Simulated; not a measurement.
# LuRu3B2: a workflow

**The experiment.** The Crystallography Open Database holds a cell as deposited of hexagonal LuRu3B2 (space group P6/mmm), temperature not stated (1980, doi:10.1021/ic50213a022): a, c = 5.439, 3.016 Å, 12.88 Å³/atom.

Computed with an electronic-structure code (plane waves, PAW, 500 eV cutoff): r²SCAN, scalar-relativistic, no spin polarisation, 6×6×10 k-mesh, Gaussian smearing of 0.05 eV; PAW files: the program's generated set soft_2.

The chain of runs began from a cell as deposited in COD, expanded in volume.

The start, 1 % over the database's volume:

```yaml
crystal:
  lattice:
    - [5.45707, 0.00000, 0.00000]
    - [-2.72853, 4.72596, 0.00000]
    - [0.00000, 0.00000, 3.02602]
  atoms:
    - { symbol: Lu, position: [0.00000, 0.00000, 0.00000] }
    - { symbol: B, position: [0.33333, 0.66667, 0.00000] }
    - { symbol: B, position: [0.66667, 0.33333, 0.00000] }
    - { symbol: Ru, position: [0.50000, 0.00000, 0.50000] }
    - { symbol: Ru, position: [0.50000, 0.50000, 0.50000] }
    - { symbol: Ru, position: [0.00000, 0.50000, 0.50000] }
```

The first steps of the search for zero pressure:

| run | level | k-mesh | kind | V (Å³/atom) | P (GPa) | gap on the mesh (eV) |
| --- | --- | --- | --- | --- | --- | --- |
| 1 | PBE, 420 eV | 4×4×6 | cell and atoms relaxed | 13.05 | -0.1 | metal |
| 2 | r²SCAN | 6×6×10 | shape and atoms relaxed, volume fixed | 13.05 | -3.7 | metal |

Question: At which volume does r²SCAN reach zero pressure?

Answer: 12.85 Å³/atom, about 1.2 % under the start.

The steps that followed:

| run | level | k-mesh | kind | V (Å³/atom) | P (GPa) | E − E(final) (meV/atom) | gap on the mesh (eV) |
| --- | --- | --- | --- | --- | --- | --- | --- |
| 3 | r²SCAN | 6×6×10 | shape and atoms relaxed, volume fixed | 12.73 | 2.3 | 0.8 | metal |
| 4 | r²SCAN | 6×6×10 | shape and atoms relaxed, volume fixed | 12.85 | 0.0 | 0.0 | metal |

The cell is relaxed to zero pressure at this level.

The final structure (symmetry read at 0.01 Å). Symmetry: P6/mmm, No. 191, hexagonal system. The conventional cell has a = 5.440 Å, b = 5.440 Å, c = 3.008 Å, α = 90.00°, β = 90.00°, γ = 120.00°. Lu (site symmetry 6/mmm) has 2 Lu at 3.01 Å and 12 Ru at 3.11 Å and 6 B at 3.14 Å as nearest neighbours. B (site symmetry -6m2) has 6 Ru at 2.17 Å as nearest neighbours. Ru (site symmetry mmm) is surrounded by 4 B at 2.17 Å. (Shells end 15 % past the nearest neighbour.)

- At the final geometry the gap, band path included, is zero (metallic).
- The equation of state gives B0 = 242 GPa and B0′ = 4.3.
- Against the elements' standard states, run alike and uncorrected, the formation energy is -0.51 eV/atom.
- The runs in the table took roughly 3 core-minutes.

**What lies behind the numbers.**

The calculation's cell holds 79 valence electrons, an odd number. Without magnetic order each band takes two, so one stays part-filled and the crystal must be a metal. (Only strong correlation, outside this picture, could make a Mott insulator of it.)

**Against experiment.** r²SCAN gives 5.440, 3.008 Å and 12.85 Å³/atom, −0.2 % in volume (−0.1 % in length) from the database's cell. Agreement this close is partly luck: the calculation is for a static lattice, the crystal has zero-point motion and thermal expansion.

Spin–orbit coupling, which matters for such heavy elements, is left out. Spin polarisation wasn't tried.

Hardware used for the timed run behind this: 4 threads of Intel Xeon Platinum 8259CL (Skylake/Cascade Lake). The host was shared with other jobs. The program was a development build.
